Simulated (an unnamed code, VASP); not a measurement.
## Two plane-wave programs on FeSi2 (Linzhiite)

Contents of INCAR:

```
SYSTEM = FeSi2
PREC = Accurate ; ENCUT = 520
EDIFF = 1E-7 ; ISMEAR = -1
SIGMA = 0.05 ; LREAL = .False.
LASPH = .True. ; NELM = 150
ALGO = Normal ; ISIF = 2
LWAVE = .False. ; LCHARG = .False.
ISPIN = 2 ; MAGMOM = 3 0 0
LORBIT = 11 ; LMAXMIX = 4
METAGGA = R2SCAN ; LMIXTAU = .True.
```

KPOINTS

```
regular mesh
0
Gamma
  10 10 5
  0 0 0
```

Contents of POSCAR:

```
FeSi2
1.0
    2.7017753525      0.0000000000      0.0000000000
    0.0000000000      2.7017753525      0.0000000000
    0.0000000000      0.0000000000      5.1619612546
Fe Si
1 2
Direct
    0.0000000000      0.0000000000      0.0000000000
    0.5000000000      0.5000000000      0.7300000000
    0.5000000000      0.5000000000      0.2700000000
```

Contents of input.yaml:

```yaml
crystal:
  lattice:
    - [2.7017753525, 0.0, 0.0]
    - [0.0, 2.7017753525, 0.0]
    - [0.0, 0.0, 5.1619612546]
  atoms:
    - { symbol: Fe, position: [0.0, 0.0, 0.0], spin: 3.0 }
    - { symbol: Si, position: [0.5, 0.5, 0.73] }
    - { symbol: Si, position: [0.5, 0.5, 0.27] }
hamiltonian:
  xc: r2scan
  pseudopotentials: { kind: paw }
magnetization:
  spin_polarized: true
kpoints:
  mp_grid: { grid: [10, 10, 5] }
scf:
  occupations: { method: fermi_dirac, width: 0.05 }
output:
  forces: true
  stress: true
  eigenvalues: true
```

Change from the starting cell: volume scaled by 1.02.

Alike in both runs: task single point; functional r2SCAN; k mesh 10 × 10 × 5; occupations fermi-dirac, width 0.05 eV; collinear spin, ferromagnetic start.

|  | VASP | unnamed code |
| --- | --- | --- |
| version | VASP 6.6.1 | unnamed code |
| potentials or method | VASP PAW PBE potentials, release 64 (Fe, Si) | unnamed-code PAW |
| plane-wave cutoff (eV) | 520 | 500 |
| valence electrons in the cell | 16 | 24 |

|  | VASP | unnamed code | unnamed code less VASP |
| --- | --- | --- | --- |
| gap on the k mesh at the Fermi level (eV) | none | none | - |
| pressure (GPa) | -4.7 | -4.9 | -0.12 |
| largest component of the traceless stress (GPa) | 2.34 | 2.19 | -0.154 |
| rms of the force components (eV/Å) | 0.035 | 0.022 | -0.0131 |
| net moment per atom (μB) | 0.05 | 0.05 | 0.000 |
| size of the moment on the site where the two differ most (μB) | 0.19 | 0.20 | +0.007 |

Site moments also hang on the region over which each program counts them. Atom by atom the forces differ by 0.013 eV/Å (rms over components). A gap of «none» marks a metal or a gap that the smearing closes. The functional is the same, so the differences come from potentials, cutoffs and numerics. The two sets of potentials don't hold the same shells in valence.

Caveats: the PAW data sets were made with another functional, which shifts forces and pressure a little (VASP); the magnetic or orbital state may not be the lowest (unnamed code); the PAW data sets come from PBE, with cores solved anew for the run's functional, which leaves a small shift of forces and pressure (unnamed code); the starting moments weren't kept (unnamed code).

How long it took:

- unnamed code: 16 s of wall time on 2 threads of an AMD EPYC (Zen 3), started by `dft run input.yaml --threads 2 --pin off --max-ram 5632MiB --backend cpu --events-out ev --progress --plain --runs-dir out`.

Each time is that of a single run on a shared host, so it is rough. A run may also have computed things that aren't shown. The unnamed code was a development build. These times show the scale of the cost.
